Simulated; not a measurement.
## WN2 under changes of volume

One of the cells (13.180 Å³/atom); the others are scaled copies at fixed shape and fractional positions:

```xyz
3
Lattice="1.4450 0.8343 5.4667 -1.4450 0.8343 5.4667 0.0000 -1.6685 5.4667" Properties=species:S:1:pos:R:3 pbc="T T T"
W     0.0000    0.0000    0.0000
N     0.0000    0.0000   13.4972
N     0.0000    0.0000    2.9028
```

```yaml
Program: an electronic-structure code
Functional: LDA
Potentials_or_basis: all-electron LAPW, scalar-relativistic
Cutoff: 392 eV (chosen from the basis error)
Basis_error_allowed: 0.002 eV/atom
k_mesh: 11 × 11 × 11
Occupations: fermi-dirac, width 0.05 eV
Spin: no spin polarisation
```

| volume (Å³/atom) | energy over the lowest point (meV/atom) | pressure (GPa) | largest force (eV/Å) |
| --- | --- | --- | --- |
| 12.390 | 0.00 | -22.1 | 0.410 |
| 12.653 | ? | ? | ? |
| 12.917 | 79.99 | -26.4 | 0.227 |
| 13.180 | 125.01 | -28.3 | 0.149 |
| 13.444 | 172.91 | -29.9 | 0.077 |
| 13.708 | 223.33 | -31.3 | 0.008 |
| 13.971 | 275.96 | -32.5 | 0.057 |

Question: What does the run at 12.653 Å³/atom give?

Answer: Energy over the lowest point 38.20 meV/atom; pressure -24.4 GPa; largest force 0.313 eV/Å.

Worked out: A Birch-Murnaghan fit of order 3 (a polynomial in V^(-2/3)) to the other rows has no minimum within the range. It gives 38.15 meV/atom at 12.653 Å³/atom, against the run's 38.20, and -dE/dV = -24.4 GPa, against -24.4.

Energies are extrapolated to zero smearing.

The runs don't all hold the same shells in valence.

Cost: 7 timed runs behind this (LDA single point; inputs of 3 atoms) needed 59 to 70 s of wall time each (median 65 s), on 2 threads of Intel Xeon at 2.5 GHz (Skylake/Cascade Lake). Launch command: `dft run input.yaml --threads 2 --pin off --max-ram 6144MiB --backend cpu --events-out ev --progress --plain --runs-dir out`. The hosts were shared, so the times are rough. The program was a development build.
